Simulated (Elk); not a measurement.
## Momentum density of LaAs (Fm-3m)

```
CELL_PARAMETERS angstrom
0.00000 3.07550 3.07550
3.07550 0.00000 3.07550
3.07550 3.07550 0.00000
ATOMIC_POSITIONS crystal
La 0.50000 0.50000 0.50000
As 0.00000 0.00000 0.00000
```

Computed, not measured; unless marked otherwise by PBEsol, all-electron APW+lo in Elk 11.2.3 with local patches, scalar-relativistic. k mesh 8×8×8, Fermi-Dirac smearing of 0.027 eV, RKmax 7.5. Cell and positions are as listed in the database, not relaxed.

The momentum density of the 26 electrons in bands (cores left out) is summed up to 8 bohr⁻¹ and integrated over planes: J(p) = ∬ ρ(p) d²p⊥, in electrons a cell per bohr⁻¹, impulse approximation, no correlation correction.

Task: What are the directional profiles (Cartesian directions)?

Result: 

```csv
p (bohr⁻¹),J[100],J[110],J[111]
0.00,10.393,10.037,10.028
0.25,9.951,9.800,9.769
0.50,8.206,8.340,8.524
0.75,5.549,5.983,5.930
1.00,4.009,3.604,3.535
1.25,2.238,2.304,2.353
1.50,1.766,1.769,1.768
1.75,1.463,1.489,1.479
2.00,1.335,1.318,1.316
2.25,1.215,1.205,1.203
2.50,1.095,1.101,1.099
2.75,0.995,0.994,0.996
3.00,0.898,0.889,0.889
3.25,0.791,0.786,0.784
3.50,0.671,0.680,0.683
3.75,0.581,0.588,0.588
4.00,0.508,0.506,0.504
```

Task: How many electrons have |p| along the first direction under 4 bohr⁻¹?

Result: Twice the area under J[100] is 23.11 (the cutoff trims the planes, and the coarse grid in p adds an error of a per cent or so) of 26; the rest lies at higher momentum, in the tails that orthogonality to the cores and any tightly bound shells give, or beyond the cutoff.

Keep in mind: this read-out of Elk was held against a second program or published values on a few crystals only; momentum cutoff trims the tails of tight shells; anisotropy of a metal carries mesh noise.

The Elk run behind this (2 atoms in its input, one SCF iteration) took 1.7 min of wall time on one thread of Arm Neoverse V1. Launch command: `OMP_NUM_THREADS=1 elk`. The host was shared, so the time is rough.
